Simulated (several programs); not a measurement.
## Many methods on one cell: InCl (Cmcm)

InCl (Cmcm) from a database of computed structures, relaxed with r2SCAN+rVV10 in the unnamed code, was computed with several methods. The symmetry is Cmcm (No. 63, orthorhombic); conventional cell a = 4.190 Å, b = 12.117 Å, c = 4.432 Å, 28.13 Å³ an atom. In has 5 Cl at 2.81–3.12 Å; Cl has 5 In at 2.81–3.12 Å. Spin-unpolarised throughout; all numbers are computed.

```
In Cl
1.0
     2.09480   -6.05860    0.00000
     2.09480    6.05860    0.00000
     0.00000    0.00000    4.43211
In Cl
2 2
Direct
  0.39257 0.60743 0.75000
  0.60743 0.39257 0.25000
  0.83961 0.16039 0.25000
  0.16039 0.83961 0.75000
```

Gaps and times are for a single point on this cell; volume and bulk modulus come from each method's own relaxation or energy curve at fixed shape, which is too stiff where a cell has free coordinates or axes. Times are rough, from shared hosts (Arm Neoverse N1; Arm Neoverse V1; Intel Xeon 6975P-C). A double dagger marks a value from a curve with shape and coordinates held. PM6 (MOPAC), PM7 (MOPAC), GFN2-xTB (tblite) treat a cluster of cells at its zone centre, which samples few k points: where these miss a band edge, the gap comes out too large for that reason alone. Gaps from k meshes are read at a limited set of points (mesh, symmetry points, PBE's band edges), so each method's own least gap may be somewhat smaller. xTB and the PM methods were fitted mostly to molecules, and can miss a solid's gap by electronvolts. Minimal bases can be far off for gaps. Times of the plane-wave ladder aren't listed, since it ran on unlike processors and cards. Curves at held shape can't give the bulk modulus of a layered or molecular crystal, so none is listed. GLLB-SC's gap includes the derivative discontinuity. G0W0 is at finite bands, cutoff and mesh. d marks a direct gap, i an indirect one (no mark: not told apart), a dash a value that wasn't computed or didn't pass its checks.

```
                               method              kind  gap (eV)  own volume (Å³/atom)  bulk modulus (GPa)  atoms computed  processor time
                           PBE-D3(BJ)         semilocal         –                 28.87                   –               4               –
                         r2SCAN+rVV10         semilocal         –                 28.13                   –               4               –
                               PBE-D4         semilocal         –                 32.72                   –               4               –
 light PBE (260 eV and a coarse mesh)  light plane-wave    1.05 i                     –                   –               4           1.4 s
                    GFN2-xTB (tblite)     tight binding      2.59                     –                   –         cluster               –
                          PM6 (MOPAC)    semi-empirical      8.30                     –                   –         cluster               –
                                  LDA         semilocal    0.97 i                     –                   –               4               –
               PBE/single zeta (GPAW)       small basis    0.96 i                     –                   –               4               –
                                  PBE         semilocal    1.02 i                     –                   –               4               –
                       PBE/SZV (CP2K)       small basis    0.97 i                     –                   –               4               –
                               r2SCAN         semilocal    1.19 i                     –                   –               4               –
                          PM7 (MOPAC)    semi-empirical      7.43                     –                   –         cluster               –
                      PBE/DZVP (CP2K)       small basis    1.00 i                30.54‡                   –               4               –
                       GLLB-SC (GPAW)   model potential      1.84                     –                   –               4               –
                              PBE+SOC         semilocal    1.01 i                     –                   –               4               –
                                HSE06            hybrid    1.43 i                     –                   –               4               –
                                 PBE0            hybrid    2.02 i                     –                   –               4               –
   G0W0@LDA (140 eV screening cutoff)         many-body      1.82                     –                   –               4               –
G0W0@r2SCAN (140 eV screening cutoff)         many-body      2.03                     –                   –               4               –
   G0W0@PBE (220 eV screening cutoff)         many-body      1.92                     –                   –               4               –
```

Against HSE06 (1.43 eV) and with closed or daggered gaps left aside, the nearest gap at the points sampled is that of r2SCAN (-0.24 eV) and the farthest that of PM6 (MOPAC) (+6.87 eV). HSE06 is only a yardstick of convenience, and nearness to it can be luck.

Runs without a result: GFN1-xTB (tblite) (single point).

Only the rows marked +SOC include spin-orbit coupling.
